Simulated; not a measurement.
InGaAs2: start and end of a relaxation

A trial structure of InGaAs2 was built thus: random cell by space group and Wyckoff sites (P4mm, No. 99). Its size is a rough estimate.

start.xyz

```xyz
4
Lattice="5.6231 0.0000 0.0000 0.0000 5.6231 0.0000 0.0000 0.0000 3.3956" Properties=species:S:1:pos:R:3 pbc="T T T"
In    2.8115    2.8115    3.2577
Ga    0.0000    0.0000    1.3031
As    2.8115    0.0000    2.0966
As    0.0000    2.8115    2.0966
```

Theory: DFT PBE, scalar-relativistic, plane waves, PAW. Cutoff 420 eV, Gaussian smearing, Γ-centred meshes. Cell and atoms relax first on a coarse mesh and then on a finer one. In between, the cell is made exact in the group found at 0.06 Å. In metals the finer mesh still leaves noise of several meV/atom or more. The steps can't lower the symmetry of their start. No spin polarisation.

end.xyz

```xyz
4
Lattice="5.6342 0.0000 0.0000 0.0000 5.6342 0.0000 0.0000 0.0000 2.8068" Properties=species:S:1:pos:R:3 pbc="T T T"
In    2.8171    2.8171    1.4034
Ga    0.0000    0.0000    1.4034
As    2.8171    0.0000    1.4034
As    0.0000    2.8171    1.4034
```

The symmetry goes from P4mm (No. 99) to P4/mmm (No. 123). The volume per atom shrinks by 17.0 %, from 26.8 to 22.3 Å³. The shortest distance goes from 2.92 Å (Ga–As) to 2.81 Å (As–As, Ga–Ga and In–In). The energy falls by about 0.21 eV/atom (the start's value is from the coarse mesh). The end is written in a standard setting, so origin, axes and order of atoms can differ from the start's.

```json
{
 "Volume per atom": "22.28 Å³",
 "Density": "6.23 g/cm³",
 "Energy over the elements": "+0.10 eV/atom",
 "Gap on the 10×10×14 mesh of the 4-atom cell": "0 eV (a metal)"
}
```

Energies over the elements count from the elements' standard structures at the same level, with no fitted energy shifts. The separate elements lie lower, so it is unstable against them.

The last run used Gaussian smearing of 0.10 eV. The reference form of As is held partly by dispersion forces, which this level lacks. Symmetry constrained the relaxation, so the result can be a saddle point. In all, the 3 runs took 15 min on 1 thread of Arm Neoverse V2, on a shared host. Another cell of InGaAs2 relaxed alike, in P-4m2 (a Materials Project cell), lies 0.38 eV/atom lower, so this cell isn't the stable form at this level.
